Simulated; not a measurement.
Cs2LiIrC6N6: a ladder of calculations

Cell of run 1: an entry of the Crystallography Open Database (COD).

Space group Fm-3m (No. 225); a = 10.7200 Å.

```csv
site,Wyckoff,site symmetry,x,y,z
Cs,8c,-43m,0.2500,0.2500,0.2500
Li,4b,m-3m,0.5000,0.5000,0.5000
Ir,4a,m-3m,0.0000,0.0000,0.0000
C,24e,4m.m,0.5000,0.5000,0.1868
N,24e,4m.m,0.5000,0.5000,0.2926
```

One atom of each set is listed; the run and its k-mesh use a cell of 16 atoms with edges of 7.58, 7.58, 7.58 Å.

Relaxed positions (PBE, cell held):

Cs (0.2500, 0.2500, 0.2500)
Li (0.5000, 0.5000, 0.5000)
Ir (0.0000, 0.0000, 0.0000)
C (0.5000, 0.5000, 0.1875)
N (0.5000, 0.5000, 0.2966)

All runs are DFT with the program (plane waves and PAW, scalar-relativistic unless spin–orbit coupling is named, Γ-centred meshes, Fermi–Dirac smearing where given) in this cell.

Run 1: PBE, atoms as given; 420 eV, 6×6×6 k-points, smearing 0.05 eV.
Run 2: PBE, atoms relaxed; 420 eV, 6×6×6 k-points, smearing 0.05 eV.
Run 3: r2SCAN, at the relaxed atoms; 500 eV, 6×6×6 k-points, smearing 0.05 eV.
Run 4: PBE, gradients read without the response of the cores, at the relaxed atoms; 420 eV, 6×6×6 k-points, smearing 0.05 eV.

```json
{"run": "1", "C V_zz (η)": "-4.99 (0.00)", "N V_zz (η)": "-8.28 (0.00)"}
{"run": "2", "C V_zz (η)": "-4.79 (0.00)", "N V_zz (η)": "-7.61 (0.00)"}
{"run": "3", "C V_zz (η)": "?", "N V_zz (η)": "?"}
{"run": "4", "C V_zz (η)": "-4.71 (0.00)", "N V_zz (η)": "-7.61 (0.00)"}
```

V_zz in 10²¹ V/m²; 2 of the 5 sets of like atoms are followed.

(1) Estimate the row of run 3.

Answers

(1) C: -5.18 (0.00); N: -7.89 (0.00). It lies nearest to run 2, from whose tensors on these sites it differs by 0.39 at most (largest principal value of the difference, on C). Taken one at a time, the positions of the atoms (as given or relaxed) move the tensors on these sites by up to 0.67 (largest principal value of the change, on N), the functional (r2SCAN with its higher cutoff) by 0.39 (C), the response of the cores by 0.08 (C).

Without spin–orbit coupling the gradients at and beside Ir can be off by some per cent, at some sites by more. The database entry as given showed forces above 3 eV/Å or a pressure above 30 GPa, though relaxing it moves no atom far. In runs 1, 3 the atoms aren't at the calculated equilibrium (largest force 4.4, 0.87 eV/Å). The cell isn't the equilibrium one in run 1 (calculated pressure 6 GPa), and the entry's cell may itself be off.

Run times: 4 timed runs behind this (inputs of 16 atoms) needed 16 to 46 s of wall time each, on one thread of Intel Xeon 6975P-C (Granite Rapids). Launch command: `dft run input.yaml --threads 1 --pin off --max-ram 2560MiB --backend cpu --events-out ev --progress --plain --runs-dir out`. The hosts were shared with other jobs. The program was a development build.
